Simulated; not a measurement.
GaGeTe:

```
Te Ge Ga
1.0
     2.03608    1.17553   12.00491
    -2.03608    1.17553   12.00491
     0.00000   -2.35107   12.00491
Te Ge Ga
2 2 2
Direct
  0.88637 0.88637 0.88637
  0.11363 0.11363 0.11363
  0.67776 0.67776 0.67776
  0.32224 0.32224 0.32224
  0.74541 0.74541 0.74541
  0.25459 0.25459 0.25459
```

The cell is a database's computed one.

Base run:

* Program: an electronic-structure code
* Functional: LDA
* Potentials or basis: built-in PAW
* Cutoff: 420 eV
* Density cutoff: 1680 eV
* k mesh: 8 × 8 × 8
* Occupations: fermi-dirac, width 0.05 eV
* Spin: no spin polarisation

Its results: band gap on the k mesh 0.11 eV, direct; pressure -2.1 GPa; largest force 0.131 eV/Å.

After a change of settings the same cell gave: band gap on the k mesh 0.22 eV, direct; pressure -0.6 GPa; largest force 0.028 eV/Å. Which change was it?
A. functional from LDA to r2SCAN; cutoff from 420 eV to 500 eV; density cutoff from 1680 eV to 2000 eV
B. occupations from fermi-dirac, width 0.05 eV to fixed; potential files from those of the base run to others of the same set
C. functional from LDA to PBEsol

C.

PBEsol binds less tightly than LDA, so the same cell stands under more pressure.

Caveats: spin-orbit coupling is left out, which moves the levels of the heavy elements; the PAW data sets come from PBE, with cores solved anew for the run's functional, which leaves a small shift of forces and pressure.

Not every run made on this cell is shown here.

Timing: 6 timed runs behind this (inputs of 6 atoms) needed 14 s to 11 min of wall time each (median 71 s), on 1 to 2 threads of various AMD EPYC, Arm Neoverse and Intel Xeon processors, plus one NVIDIA H100 GPU for one of the runs. The hosts were shared, and the program was a development build.
